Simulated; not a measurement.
Crystal: Sc2BC2.

```
Sc C B
1.0
    -1.66295    1.66295    5.33705
     1.66295   -1.66295    5.33705
     1.66295    1.66295   -5.33705
Sc C B
2 2 1
Direct
  0.65241 0.65241 0.00000
  0.34759 0.34759 0.00000
  0.86184 0.86184 0.00000
  0.13816 0.13816 0.00000
  0.00000 0.00000 0.00000
```

Base run:

| Quantity | Value |
| --- | --- |
| Program | unnamed code |
| Functional | LDA |
| Potentials or basis | built-in PAW |
| Cutoff | 420 eV (not typed: the program's choice for these potentials) |
| k mesh | 11 × 11 × 11 |
| Occupations | fermi-dirac, width 0.05 eV |
| Spin | no spin polarisation |
| Hubbard terms | Sc d U = 6 eV |

Its results: band gap on the k mesh none (metal or under the smearing width); pressure 1.7 GPa; largest force 0.379 eV/Å.

**Question.** The run is repeated on the same cell with these changes: hubbard terms from Sc d U = 6 eV to none; hubbard projectors from ortho-atomic (the default) to none. What comes out?

**Answer.** Band gap on the k mesh none (metal or under the smearing width); pressure -7.3 GPa; largest force 0.241 eV/Å.

Caveats: the PAW data sets come from PBE, with cores solved anew for the run's functional, which leaves a small shift of forces and pressure; the density of states is complete only up to the lowest level of the last band computed; U without spin polarisation on a metal has little footing (some runs); the U is typed as a test and isn't derived for this compound (some runs).

Of two timed runs behind this (inputs of 5 atoms), the shorter took 17 s of wall time and the longer 21 s, on 2 threads of Arm Neoverse V2. Launch command: `dft run input.yaml --threads 2 --pin off --max-ram 5632MiB --backend cpu --events-out ev --progress --plain --runs-dir out`. The hosts were shared with other jobs. The program was a development build.
